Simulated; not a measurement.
## NaHF2: energy along a strain

NaHF2, R-3m, a = 3.457 Å, c = 13.917 Å (as given, not relaxed at this level: -5.3 GPa, forces to 2.46 eV/Å). The structure is a COD entry; whether it is the stable form wasn't checked. The program: r2SCAN, PAW, 500 eV, Γ-centred 12×12×12 mesh on 4 atoms, Gaussian smearing 0.05 eV; no spin polarisation. Cell vectors (Å): 1.728 0.998 4.639; -1.728 0.998 4.639; 0.000 -1.996 4.639. The cell is strained by x per cent times the pattern (0 0 0 1 0 0) in the order xx yy zz yz xz xy (engineering shears), with fractional coordinates held. y is the free energy over the start, V0 = 12.002 Å³/atom.

| x (%) | y (meV/atom) |
| --- | --- |
| -4.00 | 1.64 |
| -2.00 | 0.41 |
| 0.00 | 0.00 |
| 1.00 | 0.10 |
| 3.00 | ? |
| 4.00 | 1.59 |

Fit y = c1 x + c2 x² + c3 x³ to the other rows, get the stiffness along the pattern, and predict the missing energy.

Least squares on the rows shown. y = −0.001649 x + 0.1009 x² − 0.0002880 x³. The clamped-ion stiffness p·C·p = 2 × 1.009 eV × 160.2 / 12.002 Å³ = 27 GPa, which is C44 in these axes (second derivative at the start, which stands under stress). At x = 3.00 the fit asked for gives 0.90 meV/atom. The run gave 0.90 meV/atom, the same to the digits shown.

Cost: 6 runs of about 4.1 core-minutes in all, on Arm Neoverse V1 (shared hosts).